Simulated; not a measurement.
# BiTe3 (R3m): settings compared, part 2 of 2

**4. Single point, LDA, 32.11 Å³/atom (volume scaled by 0.96)**

Input file input.yaml:

```yaml
crystal:
  lattice:
    - [2.1292280568, 1.2293103918, 8.1794670064]
    - [-2.1292280568, 1.2293103918, 8.1794670064]
    - [0.0, -2.4586207835, 8.1794670064]
  atoms:
    - { symbol: Bi, position: [0.607435, 0.607435, 0.607435] }
    - { symbol: Te, position: [0.19482, 0.19482, 0.19482] }
    - { symbol: Te, position: [0.022723, 0.022723, 0.022723] }
    - { symbol: Te, position: [0.776523, 0.776523, 0.776523] }
hamiltonian:
  xc: lda
  pseudopotentials: { kind: paw }
kpoints:
  mp_grid: { grid: [7, 7, 7] }
scf:
  occupations: { method: fermi_dirac, width: 0.05 }
output:
  forces: true
  stress: true
  eigenvalues: true
  write_density: true
  write_potential: true
  elf: true
  volumetric_format: npy
```

Run with:

```console
> dft run input.yaml --threads 2 --pin off --max-ram 5632MiB --backend cpu --events-out ev --progress --plain --runs-dir out
```

Wall time 17 s (2 threads of Arm Neoverse V2, shared host); peak memory 0.44 GiB.

It converged, with:

```
Free energy            : -32567.2985 eV
Pressure               : -1.7 GPa
Largest force          : 0.060 eV/Å
Band gap on the k mesh : none (metal or under the smearing width)
```

Caveat: spin-orbit coupling is left out, which moves the levels of the heavy elements; the PAW data sets come from PBE, with cores solved anew for the run's functional, which leaves a small shift of forces and pressure.

**5. Single point, LDA, 32.78 Å³/atom (volume scaled by 0.98)**

input.yaml, as its differences from that of step 4:

```diff
@@ -2,5 +2,5 @@
   lattice:
-    - [2.1292280568, 1.2293103918, 8.1794670064]
-    - [-2.1292280568, 1.2293103918, 8.1794670064]
-    - [0.0, -2.4586207835, 8.1794670064]
+    - [2.1439128523, 1.2377886624, 8.2358789063]
+    - [-2.1439128523, 1.2377886624, 8.2358789063]
+    - [0.0, -2.4755773248, 8.2358789063]
   atoms:
@@ -21,5 +21 @@
   eigenvalues: true
-  write_density: true
-  write_potential: true
-  elf: true
-  volumetric_format: npy
```

Run with:

```console
> dft run input.yaml --threads 2 --pin off --max-ram 5632MiB --backend cpu --events-out ev --progress --plain --runs-dir out
```

Wall time 12 s (2 threads of Arm Neoverse V2, shared host); peak memory 0.44 GiB.

Results (log left out):

| Quantity | Value |
| --- | --- |
| Free energy | -32567.2619 eV |
| Pressure | -2.7 GPa |
| Largest force | 0.090 eV/Å |
| Band gap on the k mesh | none (metal or under the smearing width) |

Caveat: spin-orbit coupling is left out, which moves the levels of the heavy elements; the PAW data sets come from PBE, with cores solved anew for the run's functional, which leaves a small shift of forces and pressure.

**6. Single point, LDA, 33.45 Å³/atom**

input.yaml, as its differences from that of step 5:

```diff
@@ -2,5 +2,5 @@
   lattice:
-    - [2.1439128523, 1.2377886624, 8.2358789063]
-    - [-2.1439128523, 1.2377886624, 8.2358789063]
-    - [0.0, -2.4755773248, 8.2358789063]
+    - [2.1583991894, 1.246152353, 8.2915284248]
+    - [-2.1583991894, 1.246152353, 8.2915284248]
+    - [0.0, -2.492304706, 8.2915284248]
   atoms:
```

Potentials or basis: built-in PAW.

Run with:

```console
> dft run input.yaml --threads 2 --pin off --max-ram 5632MiB --backend cpu --events-out ev --progress --plain --runs-dir out
```

Wall time 12 s (2 threads of Arm Neoverse V2, shared host); peak memory 0.44 GiB.

The run converged. Its results:

```yaml
Free_energy: -32567.2100 eV
Pressure: -3.5 GPa
Largest_force: 0.118 eV/Å
Band_gap_on_the_k_mesh: none (metal or under the smearing width)
```

Caveat: spin-orbit coupling is left out, which moves the levels of the heavy elements; the PAW data sets come from PBE, with cores solved anew for the run's functional, which leaves a small shift of forces and pressure.

**7. Single point, LDA, 34.12 Å³/atom (volume scaled by 1.02)**

input.yaml, as its differences from that of step 6:

```diff
@@ -2,5 +2,5 @@
   lattice:
-    - [2.1583991894, 1.246152353, 8.2915284248]
-    - [-2.1583991894, 1.246152353, 8.2915284248]
-    - [0.0, -2.492304706, 8.2915284248]
+    - [2.1726936403, 1.2544052581, 8.3464408094]
+    - [-2.1726936403, 1.2544052581, 8.3464408094]
+    - [0.0, -2.5088105162, 8.3464408094]
   atoms:
```

Run with:

```console
> dft run input.yaml --threads 2 --pin off --max-ram 5632MiB --backend cpu --events-out ev --progress --plain --runs-dir out
```

It took 12 s on 2 threads of Arm Neoverse V2, shared host; peak memory 0.44 GiB.

Results (log left out):

```yaml
Free_energy: -32567.1445 eV
Pressure: -4.3 GPa
Largest_force: 0.144 eV/Å
Band_gap_on_the_k_mesh: none (metal or under the smearing width)
```

Caveat: spin-orbit coupling is left out, which moves the levels of the heavy elements; the PAW data sets come from PBE, with cores solved anew for the run's functional, which leaves a small shift of forces and pressure.

**8. Single point, LDA, 34.79 Å³/atom (volume scaled by 1.04)**

input.yaml, as its differences from that of step 7:

```diff
@@ -2,5 +2,5 @@
   lattice:
-    - [2.1726936403, 1.2544052581, 8.3464408094]
-    - [-2.1726936403, 1.2544052581, 8.3464408094]
-    - [0.0, -2.5088105162, 8.3464408094]
+    - [2.1868024359, 1.262550975, 8.4006399956]
+    - [-2.1868024359, 1.262550975, 8.4006399956]
+    - [0.0, -2.5251019501, 8.4006399956]
   atoms:
```

Run with:

```console
> dft run input.yaml --threads 2 --pin off --max-ram 5632MiB --backend cpu --events-out ev --progress --plain --runs-dir out
```

It took 13 s on 2 threads of Arm Neoverse V2, shared host; peak memory 0.45 GiB.

It converged, with:

```
Free energy            : -32567.0671 eV
Pressure               : -5.0 GPa
Largest force          : 0.168 eV/Å
Band gap on the k mesh : none (metal or under the smearing width)
```

Caveat: spin-orbit coupling is left out, which moves the levels of the heavy elements; the PAW data sets come from PBE, with cores solved anew for the run's functional, which leaves a small shift of forces and pressure.

**9. Single point, LDA, 35.46 Å³/atom (volume scaled by 1.06)**

input.yaml, as its differences from that of step 8:

```diff
@@ -2,5 +2,5 @@
   lattice:
-    - [2.1868024359, 1.262550975, 8.4006399956]
-    - [-2.1868024359, 1.262550975, 8.4006399956]
-    - [0.0, -2.5251019501, 8.4006399956]
+    - [2.2007314894, 1.2705929178, 8.4541486994]
+    - [-2.2007314894, 1.2705929178, 8.4541486994]
+    - [0.0, -2.5411858356, 8.4541486994]
   atoms:
```

Potentials or basis: built-in PAW.

Run with:

```console
> dft run input.yaml --threads 2 --pin off --max-ram 5632MiB --backend cpu --events-out ev --progress --plain --runs-dir out
```

Wall time 13 s (2 threads of Arm Neoverse V2, shared host); peak memory 0.45 GiB.

Results (log left out):

| Property | Result |
| --- | --- |
| Free energy | -32566.9791 eV |
| Pressure | -5.6 GPa |
| Largest force | 0.191 eV/Å |
| Band gap on the k mesh | none (metal or under the smearing width) |

Caveat: spin-orbit coupling is left out, which moves the levels of the heavy elements; the PAW data sets come from PBE, with cores solved anew for the run's functional, which leaves a small shift of forces and pressure.

**10. Equation of state, LDA**

Potentials or basis: built-in PAW.

This step only gathers the single runs of the series.

What came out:

```yaml
Equilibrium_volume: "31.11 Å³/atom (rough: see the caveat)"
Bulk_modulus_at_fixed_shape_and_positions: 58 GPa (rough)
```

Energy against volume, from the lowest point:
| volume (Å³/atom) | energy (meV/atom) |
| --- | --- |
| 31.445 | 0.00 |
| 32.114 | 4.84 |
| 32.783 | 14.00 |
| 33.453 | 26.98 |
| 34.122 | 43.35 |
| 34.791 | 62.71 |
| 35.460 | 84.70 |

Caveat: the minimum lies near or beyond the end of the volumes run; the cell was scaled at fixed shape and fractional positions, which overstates the stiffness of a crystal with free parameters, most of all of layers and chains; spin-orbit coupling is left out, which moves the levels of the heavy elements.

**11. Band structure, r2SCAN**

Input file input.yaml:

```yaml
crystal:
  lattice:
    - [2.1583991894, 1.246152353, 8.2915284248]
    - [-2.1583991894, 1.246152353, 8.2915284248]
    - [0.0, -2.492304706, 8.2915284248]
  atoms:
    - { symbol: Bi, position: [0.607435, 0.607435, 0.607435] }
    - { symbol: Te, position: [0.19482, 0.19482, 0.19482] }
    - { symbol: Te, position: [0.022723, 0.022723, 0.022723] }
    - { symbol: Te, position: [0.776523, 0.776523, 0.776523] }
hamiltonian:
  xc: r2scan
  pseudopotentials: { kind: paw }
kpoints:
  mp_grid: { grid: [7, 7, 7] }
  band_path:
    path:
      - [[0.0, 0.0, 0.0], [0.5, 0.0, 0.0], [0.5, 0.181725171, -0.181725171]]
      - [[0.818274829, 0.5, 0.181725171], [0.5, 0.5, 0.5], [0.0, 0.0, 0.0], [0.3408625855, 0.0, -0.3408625855]]
      - [[0.6591374145, 0.3408625855, 0.0], [0.5, 0.5, 0.0], [0.6591374145, 0.6591374145, 0.181725171], [0.5, 0.5, 0.5]]
      - [[0.5, 0.0, 0.0], [0.818274829, 0.3408625855, 0.3408625855]]
    npoints: 14
scf:
  occupations: { method: fermi_dirac, width: 0.05 }
  n_extra_bands: 10
output:
  forces: true
  stress: true
  eigenvalues: true
  fatbands: false
```

Run with:

```console
> dft run input.yaml --threads 2 --pin off --max-ram 5632MiB --backend cpu --events-out ev --progress --plain --runs-dir out
```

Wall time 61 s (2 threads of Arm Neoverse V2, shared host); peak memory 0.87 GiB.

It converged, with:

```
Free energy            : -33395.2090 eV
Pressure               : -0.7 GPa
Largest force          : 0.207 eV/Å
Band gap on the k mesh : none (metal or under the smearing width)
```

Forces in eV/Å, atoms in the order of the input:
```
Bi   0.000  0.000 -0.062
Te   0.000  0.000  0.207
Te   0.000  0.000 -0.140
Te   0.000  0.000 -0.005
```

Stress tensor (GPa, compression positive):
```
-0.60  0.00  0.00
 0.00 -0.60  0.00
 0.00  0.00 -0.87
```

Levels at the corners of the path, in eV from the Fermi level:
```csv
point,band 28,band 29,band 30,band 31,band 32,band 33,band 34,band 35,band 36,band 37
Γ,-1.18,-1.18,-0.88,-0.51,-0.51,-0.29,1.58,1.58,2.77,4.02
L,-3.01,-2.45,-2.12,-0.85,-0.68,0.54,1.87,2.59,2.83,4.33
B1,-4.07,-2.87,-2.69,-0.71,-0.23,1.14,2.44,3.20,3.39,6.14
B,-4.07,-2.87,-2.69,-0.71,-0.23,1.14,2.44,3.20,3.39,6.14
Z,-2.09,-1.73,-1.73,0.00,0.00,1.18,1.45,1.45,1.74,5.16
Γ,-1.18,-1.18,-0.88,-0.51,-0.51,-0.29,1.58,1.58,2.77,4.02
X,-3.56,-3.46,-1.91,-1.46,0.40,0.71,2.64,2.94,3.58,6.11
Q,-3.56,-3.46,-1.91,-1.46,0.40,0.71,2.64,2.94,3.58,6.11
F,-3.67,-3.38,-1.70,-1.11,0.03,0.33,2.43,2.93,3.08,3.60
P1,-3.60,-2.70,-2.13,-0.59,-0.52,0.63,2.13,2.82,3.10,3.85
Z,-2.09,-1.73,-1.73,0.00,0.00,1.18,1.45,1.45,1.74,5.16
L,-3.01,-2.45,-2.12,-0.85,-0.68,0.54,1.87,2.59,2.83,4.33
P,-3.60,-2.70,-2.13,-0.59,-0.52,0.63,2.13,2.82,3.10,3.85
```

Caveat: spin-orbit coupling is left out, which moves the levels of the heavy elements; the PAW data sets come from PBE, with cores solved anew for the run's functional, which leaves a small shift of forces and pressure.

**12. The runs side by side**

| task | level | cutoff (eV) | points for each segment of the path | gap on the mesh (eV) | pressure (GPa) | largest force (eV/Å) |
| --- | --- | --- | --- | --- | --- | --- |
| band structure | LDA | 420 | 14 | none | -3.5 | 0.12 |
| equation of state | LDA | 420 | - | - | - | - |
| band structure | r2SCAN | 500 | 14 | none | -0.7 | 0.21 |

Alike in all rows: potentials or basis built-in PAW; no spin polarisation; cell as given; k mesh 7 × 7 × 7; smearing fermi-dirac 0.05 eV.

Caveats: spin-orbit coupling is left out, which moves the levels of the heavy elements; the PAW data sets come from PBE, with cores solved anew for the run's functional, which leaves a small shift of forces and pressure (some runs); the minimum lies near or beyond the end of the volumes run (some runs); the cell was scaled at fixed shape and fractional positions, which overstates the stiffness of a crystal with free parameters, most of all of layers and chains (some runs).

Absolute energies hang on the potentials; compare differences alone.
